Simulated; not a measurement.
**A crystal of composition PI3 at more than one level of theory**

Plane-wave PAW calculations, scalar-relativistic unless spin-orbit coupling is named; Γ-centred meshes, relaxations with the symmetry kept. Pressure is positive in compression. No spin polarisation at the first level.

Settings: cutoff 420 eV, Γ-centred mesh 6×6×4 on the computed 8-atom cell, Gaussian smearing of 0.02 eV; no spin polarisation.

Structure relaxed with PBE+D3(BJ):

```
CELL_PARAMETERS angstrom
6.99578 0.00000 0.00000
-3.49789 6.05852 0.00000
0.00000 0.00000 7.15297
ATOMIC_POSITIONS crystal
P 0.66667 0.33333 0.64775
P 0.33333 0.66667 0.14775
I 0.33538 0.31591 0.49942
I 0.66462 0.68409 0.99942
I 0.31591 0.98053 0.99942
I 0.98053 0.66462 0.49942
I 0.68409 0.01947 0.49942
I 0.01947 0.33538 0.99942
```

| level | cell | cutoff (eV) | k mesh | primitive cell | V (Å³/atom) | P (GPa; residual where relaxed) | gap on mesh (eV) |
| --- | --- | --- | --- | --- | --- | --- | --- |
| PBE+D3(BJ) | relaxed | 420 | 6×6×4 | a = 7.00 Å, b = 7.00 Å, c = 7.15 Å, α = 90.00°, β = 90.00°, γ = 120.00° | 37.9 | 0.00 | 1.88 |
| PBEsol | relaxed | 420 | 6×6×4 | a = 6.96 Å, b = 6.96 Å, c = 7.11 Å, α = 90.00°, β = 90.00°, γ = 120.00° | 37.3 | -0.01 | 1.82 |

Spin-orbit coupling is left out.

Cost: 2 runs of about 4.4 core-minutes in all, on Arm Neoverse V2 (shared hosts).